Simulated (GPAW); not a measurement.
Runs of GPAW 26.7.0 on CuO (Tenorite). It takes space group C2/c (No. 15, monoclinic). The conventional cell has a = 4.684 Å, b = 3.423 Å, c = 5.129 Å, α = 90.00°, β = 99.54°, γ = 90.00°. Cu (site symmetry -1) is surrounded by 4 O at 1.95 to 1.96 Å. O (site symmetry 2) has 4 Cu at 1.95 to 1.96 Å as nearest neighbours. 

```csv
task,level,potentials or basis,cell,k mesh,cutoff (eV),ranks,k mesh for the Wannier functions,dis froz max,extra bands,num iter,grid spacing,mesh quality,gap on the mesh (eV),V0 of scaled cells (Å³/atom),B0 (GPa),largest force (eV/Å)
equation of state,LDA,"the program's PAW data sets (release 1.2.1) made for this functional, pw",as given,6 × 6 × 4,800,4,-,-,-,-,-,coarse,-,(a),206,-
equation of state,PBE,"GPAW PAW data sets (gpaw-data 1.2.1), pw",as given,10 × 10 × 5,800,-,-,-,-,-,-,not flagged,-,(b),161,-
wannier90,vdW-DF,"GPAW PAW data sets (gpaw-data 1.2.1), pw",as given,10 × 10 × 5,800,-,4 × 4 × 4,3,8,500,-,not flagged,none,-,-,0.03
band structure,PBEsol,"PAW data sets generated in the run's folder for this functional, pw",as given,6 × 6 × 4,800,-,-,-,-,-,-,coarse,-,-,-,0.29
phonons,vdW-DF,"GPAW PAW data sets (gpaw-data 1.2.1), lcao:dzp",atoms relaxed,6 × 6 × 3,-,-,-,-,-,-,0.16 Å,coarse,none,-,-,-
```

Alike in all rows: no spin polarisation; smearing fermi-dirac 0.05 eV.

Problem. Fill in the values left out.

Solution. (a) 9.75; (b) 10.63.

Caveats: some runs use coarse meshes; the run has no spin polarisation; with this Cu data set, volumes or pressures lay over 1.5 % or 2 GPa off other programs in two to four cells of ten (some runs); semilocal functionals often make such compounds metallic where correlation or magnetic order opens a gap, which also shifts bond lengths (some runs); the cell was scaled at fixed shape and fractional positions, which overstates the stiffness of a crystal with free parameters, most of all of layers and chains (some runs); the PAW data sets were made with another functional, which shifts forces and pressure a little (some runs); the real-space grid adds noise to forces (some runs); the basis of atomic orbitals isn't converged, which shifts pressures, moduli and gaps (some runs).

A k mesh can miss the band edges.

A gap of «none» marks a metal or a gap under the smearing width.

Not every run made on this cell is shown here.

Run times: 5 timed runs behind this took 2.5 to 43 min of wall time each (median 7.3 min), on 1 to 4 threads or MPI ranks of Arm Neoverse V1 or Arm Neoverse V2. For example: PBEsol band structure (4 atoms), 2.5 min on one thread; LDA equation of state (4 atoms), 2.8 min on 4 MPI ranks; PBE equation of state (4 atoms), 42 min on one thread; vdW-DF phonon run, 43 min on one thread. The times give a sense of scale, and aren't a controlled comparison. The hosts were shared with other jobs, which can slow a run.
